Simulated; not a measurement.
Band structure of GdPd

```
Gd Pd
1.0
     1.86800   -5.27500    0.00000
     1.86800    5.27500    0.00000
     0.00000    0.00000    4.54800
Gd Pd
2 2
Cartesian
  1.8680 -3.7980 1.1370
  1.8680 3.7980 3.4110
  1.8680 -0.8968 1.1370
  1.8680 0.8967 3.4110
```

Atom numbers follow the list: Gd1, Gd2, Pd3, Pd4.

The cell is COD entry 1522695, as deposited and not checked against the literature; nothing was relaxed.

Semilocal functionals without a Hubbard term describe localised f shells poorly; where the shell is localised, the real material differs.

Other magnetic orders may lie lower; this is the state that the run reached.

No spin–orbit coupling, which matters for the heavy atoms here.

Level of theory: DFT, PBE, all-electron LAPW, scalar-relativistic.

The runs use a Γ-centred 9×9×7 k mesh, Fermi–Dirac smearing of 0.05 eV, basis error target 1 meV/atom, spin-polarised from start moments Gd1 7, Gd2 7 μB, ending with a cell moment of 14.41 μB.

Points in fractions of the reciprocal vectors of this cell: Γ (0, 0, 0), Y (-0.5, 0.5, 0), C0 (-0.281, 0.719, 0), Σ0 (0.281, 0.281, 0), Z (0, 0, 0.5), A0 (0.281, 0.281, 0.5), E0 (-0.281, 0.719, 0.5), T (-0.5, 0.5, 0.5). The path joins them by straight lines in the order Γ–Y–C0–Σ0–Γ–Z–A0–E0–T; legs that retrace an earlier one aren't tabulated. Energies are in eV from the Fermi level.

(1) List the spin-up levels at Σ0 between -14 and 7 eV.

(2) List the spin-down levels at E0 between -14 and 7 eV.

(3) List the spin-up levels at C0 between -14 and 7 eV.

(4) What is the band gap?

## Answers

(1) -4.74, -4.66, -4.65, -4.61 (×2), -4.59, -4.59, -4.58, -4.58 (×2), -4.57, -4.55, -4.55, -4.53, -4.07, -4.07, -3.75, -3.71, -3.68, -3.45, -3.04, -2.94, -2.57, -2.40, -2.18, -1.15, -1.05, -0.67, 0.44, 1.18, 1.82, 2.90, 3.35, 3.58, 4.12, 5.14 (×2).

(2) -4.25 (×2), -3.87 (×2), -3.28 (×2), -2.93 (×2), -2.45 (×2), -1.38 (×2), 0.06 (×2), 0.51 (×2), 0.58 (×2), 0.64 (×2), 0.65 (×2), 0.69 (×4), 0.88 (×2), 1.54 (×2), 2.30 (×2), 4.86 (×2), 6.12 (×2).

(3) -4.74, -4.66, -4.65, -4.61 (×2), -4.59, -4.59, -4.58, -4.58 (×2), -4.57, -4.55, -4.55, -4.53, -4.07, -4.07, -3.75, -3.71, -3.68, -3.45, -3.04, -2.94, -2.57, -2.40, -2.18, -1.15, -1.05, -0.67, 0.44, 1.18, 1.82, 2.90, 3.35, 3.58, 4.12, 5.14 (×2).

(4) none: bands cross the Fermi level, a metal.

The run behind this (4 atoms in its input) took 5.9 min (wall time) on one thread (processor not recorded). The program was a development build.
